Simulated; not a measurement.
# SrAs2Ru2 (I4/mmm): band structure with PBE

Aim: the band structure of SrAs2Ru2 with PBE.

All numbers are computed with an electronic-structure code; they aren't measurements. Logs are shortened: lines on timing, memory, paths and dates and some standing lists are left out, and cuts for length are marked.

## (1) Starting point

It takes space group I4/mmm (No. 139, tetragonal). Conventional cell: a = 4.175 Å, b = 4.175 Å, c = 11.401 Å, α = 90.00°, β = 90.00°, γ = 90.00°. Around Ru (site symmetry -4m2) lie 4 As at 2.42 Å. Sr (site symmetry 4/mmm) is surrounded by 8 As at 3.37 Å and 8 Ru at 3.53 Å. Around As (site symmetry 4mm) lie 4 Ru at 2.42 Å.

The cell is a database's computed one.

## (2) Band structure, PBE

Contents of input.yaml:

```yaml
crystal:
  lattice:
    - [-2.0874049957, 2.0874049957, 5.7004824007]
    - [2.0874049957, -2.0874049957, 5.7004824007]
    - [2.0874049957, 2.0874049957, -5.7004824007]
  atoms:
    - { symbol: Ru, position: [0.75, 0.25, 0.5] }
    - { symbol: Ru, position: [0.25, 0.75, 0.5] }
    - { symbol: Sr, position: [0.0, 0.0, 0.0] }
    - { symbol: As, position: [0.35677798, 0.35677798, 0.0] }
    - { symbol: As, position: [0.64322202, 0.64322202, 0.0] }
hamiltonian:
  xc: pbe
  pseudopotentials: { kind: paw }
kpoints:
  mp_grid: { grid: [9, 9, 9] }
  band_path:
    path:
      - [[0.0, 0.0, 0.0], [0.0, 0.0, 0.5], [-0.0670440472, 0.0670440472, 0.5], [-0.2835220236, 0.2835220236, 0.2835220236], [0.0, 0.0, 0.0], [0.5, 0.5, -0.5], [0.2835220236, 0.7164779764, -0.2835220236], [0.0, 0.5, 0.0], [0.25, 0.25, 0.25], [0.5, 0.5, -0.0670440472], [0.5, 0.5, -0.5]]
      - [[0.0, 0.0, 0.5], [0.25, 0.25, 0.25]]
    npoints: 14
scf:
  occupations: { method: fermi_dirac, width: 0.05 }
  n_extra_bands: 12
output:
  forces: true
  stress: true
  eigenvalues: true
  fatbands: false
  write_density: true
  write_potential: true
  elf: true
  volumetric_format: npy
```

Potentials or basis: built-in PAW.

Command:

```bash
$ dft run input.yaml --threads 2 --pin off --max-ram 5632MiB --backend cpu --events-out ev --progress --plain --runs-dir out
```

The program printed:

```text
Warning: RAYON_NUM_THREADS=2 ignored (pool sized by the plan → 2); use --threads N
scf.n_extra_bands = 12 over 36 filled bands (N_el = 72.0): the run solves 48 bands
Engine: dft, x86_64-unknown-linux-gnu
Pseudopotentials: kind: paw
Pseudopotential: Ru, paw, valence charge 16, recommended cutoff 420 eV (normal), Ru.paw
Pseudopotential: Sr, paw, valence charge 10, recommended cutoff 420 eV (normal), Sr.paw
Pseudopotential: As, paw, valence charge 15, recommended cutoff 420 eV (normal), As.paw
Functional definition: PBE
  parameter kappa = 0.804
  parameter beta = 0.06672455060314922
  exchange = pbe_x(kappa = kappa, mu = beta*pi^2/3)
  correlation = pbe_c(beta = beta)
Crystal: 5 atoms, lattice volume = 99.354 Å³
Basis set: ecut = 420 eV, 1959 PW (Γ), exchange–correlation on 90×90×90 points (8 copies of the dense FFT grid, shifted against one another)
Bands: 48, of which v1, the nominal top of the filled ones, is band 36 counted from 1 (35 counted from 0)
Symmetry: 16 space group operations
Space group: I4/mmm (ITA 139), of the structure as read, at distance tolerance 4.6e-5 Å
k-points: 75 of 729
Non-local potential: Ru, projectors of the file, l = 0: 3, l = 1: 2, l = 2: 2, l = 3: 1
Non-local potential: Sr, projectors of the file, l = 0: 3, l = 1: 2, l = 2: 2
Non-local potential: As, projectors of the file, l = 0: 2, l = 1: 2, l = 2: 3, l = 3: 1
PAW form: soft (Blöchl's): semilocal exchange-correlation on the pseudo side does not see the compensation charge
PAW one-centre angular grid: Ru, 590 points (default); XC on 64 Gauss nodes
PAW one-centre angular grid: Sr, 110 points (default); XC on 64 Gauss nodes
PAW one-centre angular grid: As, 590 points (default); XC on 64 Gauss nodes
Initial density: superposition of atomic densities (neutral atoms: chi_scale 0, normalization atom), corrected by the library's trained network
Initial wavefunctions: pseudopotential atomic-orbital guess
Functional: x = pbe(κ = 0.804, μ = 0.2195149727645171), c = pbe(β = 0.06672455060314922)
SCF iter   1: F=—  HF=-25017.146707 eV  |F-HF|=—  |Δ(HF+E_count)|=         —  Δρ=4.07e-3  dr2=4.68e-2  ethr=1.77e-3  ⟨swp⟩=7.1  Hψ=15426  notcnv=0  defer=54
preconditioner: auto → Kerker (q_TF=auto, 2.586 Å⁻¹)  [metal: Δε(μ)=0.038 eV  Ē_g=10.589 eV  σ=0.050 eV  W_gap=0.19  n_scr=32 (ndim 8)  ℏωp=21.7 eV  f_vac=0.001  D(μ)=1.65/eV (n_scr^D=10)]
SCF iter   2: F=—  HF=-25017.153406 eV  |F-HF|=—  |Δ(HF+E_count)|=   6.70e-3  Δρ=1.92e-3  dr2=4.87e-3  ethr=6.51e-5  ⟨swp⟩=2.0  Hψ=4946  notcnv=0  defer=127
SCF iter   3: F=—  HF=-25017.153103 eV  |F-HF|=—  |Δ(HF+E_count)|=   3.02e-4  Δρ=8.94e-4  dr2=1.99e-3  ethr=6.77e-6  ⟨swp⟩=1.2  Hψ=3439  notcnv=0  defer=127
SCF iter   4: F=—  HF=-25017.152909 eV  |F-HF|=—  |Δ(HF+E_count)|=   1.94e-4  Δρ=3.72e-4  dr2=3.74e-4  ethr=2.77e-6  ⟨swp⟩=2.1  Hψ=4091  notcnv=0  defer=127
SCF iter   5: F=—  HF=-25017.152881 eV  |F-HF|=—  |Δ(HF+E_count)|=   2.81e-5  Δρ=1.83e-4  dr2=1.02e-4  ethr=5.19e-7  ⟨swp⟩=2.1  Hψ=5524  notcnv=0  defer=127
SCF iter   6: F=—  HF=-25017.152866 eV  |F-HF|=—  |Δ(HF+E_count)|=   1.54e-5  Δρ=7.53e-5  dr2=2.15e-5  ethr=1.41e-7  ⟨swp⟩=2.0  Hψ=4667  notcnv=0  defer=127
SCF iter   7: F=—  HF=-25017.152943 eV  |F-HF|=—  |Δ(HF+E_count)|=   7.74e-5  Δρ=2.99e-5  dr2=2.60e-6  ethr=2.98e-8  ⟨swp⟩=2.2  Hψ=4308  notcnv=0  defer=127
SCF iter   8: F=—  HF=-25017.152943 eV  |F-HF|=—  |Δ(HF+E_count)|=   5.25e-7  Δρ=1.25e-5  dr2=5.80e-7  ethr=3.61e-9  ⟨swp⟩=2.1  Hψ=4624  notcnv=0  defer=127
SCF iter   9: F=—  HF=-25017.152943 eV  |F-HF|=—  |Δ(HF+E_count)|=   1.14e-7  Δρ=5.93e-6  dr2=1.10e-7  ethr=8.05e-10  ⟨swp⟩=1.4  Hψ=3496  notcnv=0  defer=127
SCF iter  10: F=-25017.152942 eV  HF=-25017.152942 eV  |F-HF|=5.46e-11  |Δ(HF+E_count)|=   2.47e-8  Δρ=7.24e-7  dr2=4.45e-10  ethr=1.39e-10  ⟨swp⟩=14.6  Hψ=23854  notcnv=0
SCF 1 converged in 10 iterations: F = -25017.152942 eV  dr2 = 4.45e-10
NSCF: frozen V_eff on 156 k-points
SCF converged after 10 iterations
Free energy (F): -25017.152942 eV
Harris-Foulkes:  -25017.152942 eV  (|F-HF|=5.46e-11)
Internal energy: -25017.138930 eV  (E = F + TS)
E sigma→0 (E₀):  -25017.145936 eV
Entropy (-TS):   -0.014013 eV (-2.803 meV/atom)
Fermi energy:    14.090198 eV
--- Per-component energies (eV) ---
  E_band       = -791.457885
  E_kinetic    = 1489.838823
  E_local      = -8686.246871  (includes V_loc(G=0)·N_el)
  E_nonlocal   = -446.341861
  E_hartree    = 3840.627574
  E_xc         = -715.195142
  E_vxc        = -802.329442  (∫ρ·V_xc dr)
  E_paw        = -13291.624794  (= ΣΔE_a)
  E_vpaw       = -27.634028  (= ΣTr[D̂ρ^β])
  E_aug_tail   = -0.000355  (compensation charges beyond the density's cutoff)
  E_ewald      = -7208.196305
  E_smearing   = -0.014013  (= −TS)
  E_closure    = 0.000000  (closes the sum)
  Σ components = -25017.152942   (vs F -25017.152942, Δ=0.00e0)
--- Forces (eV/Å), atoms counted from 1 ---
  atom   1  Ru     0.00000000     0.00000000     0.00000000
  atom   2  Ru     0.00000000     0.00000000     0.00000000
  atom   3  Sr     0.00000000     0.00000000     0.00000000
  atom   4  As    -0.00000000    -0.00000000     0.36634411
  atom   5  As     0.00000000     0.00000000    -0.36634411
  max |Σ_I F_I| component: 1.11e-16 eV/Å
--- Stress (GPa, compression-positive) ---
        2.603387       0.000000       0.000000
        0.000000       2.603387       0.000000
        0.000000       0.000000       1.508272
  P = ⅓ Tr σ = 2.2383 GPa (22.383 kbar)
--- Band table (eV; the first three rows and the last of 75) ---
  k-point 0: bands = ["-58.2177", "-58.1798", "-28.4484", "-28.4484", "-28.2357", "-28.2357", "-28.1639", "-28.1153", "-21.6946", "-21.6946", "-21.6932", "-21.6890", "-21.6890", "-21.6858", "-21.6841", "-21.6764", "-21.6721", "-21.6700", "-21.4939", "-3.5239", "-3.5239", "-3.4914", "1.4912", "2.9327", "8.1869", "9.4710", "9.4710", "9.8026", "10.2539", "11.0686", "11.0686", "12.9562", "13.1910", "13.7922", "13.9231", "13.9231", "14.9851", "15.1916", "16.0255", "16.9259", "16.9259", "18.4847", "18.6845", "18.9494", "19.8728", "20.0002", "20.0016", "20.0016"]
  k-point 1: bands = ["-58.2155", "-58.1820", "-28.4518", "-28.4214", "-28.2643", "-28.2333", "-28.1606", "-28.1177", "-21.6959", "-21.6951", "-21.6931", "-21.6914", "-21.6902", "-21.6842", "-21.6839", "-21.6766", "-21.6719", "-21.6700", "-21.4918", "-3.5498", "-3.5398", "-3.4848", "1.6471", "2.9525", "8.3815", "9.2002", "9.5911", "9.8772", "10.4606", "10.7070", "11.1492", "12.8640", "13.1869", "13.5138", "13.5965", "13.6676", "14.8463", "15.3166", "15.8438", "16.7624", "17.4353", "18.3317", "18.8168", "18.9645", "19.4734", "19.8622", "20.7014", "21.2483"]
  k-point 2: bands = ["-58.2098", "-58.1875", "-28.4603", "-28.3528", "-28.3364", "-28.2271", "-28.1523", "-28.1238", "-21.6985", "-21.6963", "-21.6948", "-21.6931", "-21.6926", "-21.6848", "-21.6813", "-21.6772", "-21.6719", "-21.6699", "-21.4864", "-3.6032", "-3.5796", "-3.4692", "2.0219", "3.0082", "8.4589", "9.2239", "9.8291", "9.8979", "10.1295", "10.8787", "11.2752", "12.5609", "12.9245", "13.0138", "13.1216", "13.1998", "14.5977", "15.3441", "15.4664", "17.2671", "17.4474", "18.4098", "18.4099", "18.9588", "19.3080", "19.9144", "21.7796", "21.9328"]
  k-point 74: bands = ["-58.2166", "-58.1809", "-28.4426", "-28.4421", "-28.2427", "-28.2422", "-28.1624", "-28.1165", "-21.6935", "-21.6930", "-21.6927", "-21.6911", "-21.6908", "-21.6863", "-21.6850", "-21.6764", "-21.6718", "-21.6702", "-21.4922", "-3.5455", "-3.5202", "-3.5164", "2.0873", "2.3805", "8.3412", "9.3432", "9.4629", "9.9687", "10.3661", "10.7178", "10.8436", "12.4595", "13.6163", "13.6454", "13.9963", "14.8200", "14.8340", "15.2893", "16.5048", "17.3514", "17.5774", "17.7613", "18.3053", "18.5645", "18.9067", "18.9661", "19.9562", "20.6595"]
```

Run time: 7.2 s. Hardware: 2 threads of AMD EPYC 9R45 (Zen 5), shared host; peak memory 0.82 GiB.

What came out:

| Property | Result |
| --- | --- |
| Free energy | -25017.1529 eV |
| Pressure | 2.2 GPa |
| Largest force | 0.366 eV/Å |
| Band gap on the k mesh | none (metal or under the smearing width) |

Forces in eV/Å, atoms in the order of the input:
```
Ru   0.000  0.000  0.000
Ru   0.000  0.000  0.000
Sr   0.000  0.000  0.000
As   0.000  0.000  0.366
As   0.000  0.000 -0.366
```

Levels at the corners of the path, in eV from the Fermi level:
```
point  band 34  band 35  band 36  band 37  band 38  band 39
    Γ    -0.30    -0.17    -0.17     0.89     1.10     1.94
    X    -0.87    -0.78    -0.70    -0.69    -0.51     1.28
    Y    -1.17    -0.72    -0.62    -0.45    -0.28     1.29
    S    -1.72    -1.53    -0.15     1.00     1.28     2.51
    Γ    -0.30    -0.17    -0.17     0.89     1.10     1.94
    Z     0.11     0.11     0.27     0.77     1.10     2.28
   S1    -1.72    -1.53    -0.15     1.00     1.28     2.51
    N    -1.89    -1.26    -0.87     1.22     1.45     2.04
    P    -0.82    -0.82    -0.70    -0.70    -0.52     1.34
   Y1    -1.17    -0.72    -0.62    -0.45    -0.28     1.29
    Z     0.11     0.11     0.27     0.77     1.10     2.28
    X    -0.87    -0.78    -0.70    -0.69    -0.51     1.28
    P    -0.82    -0.82    -0.70    -0.70    -0.52     1.34
```
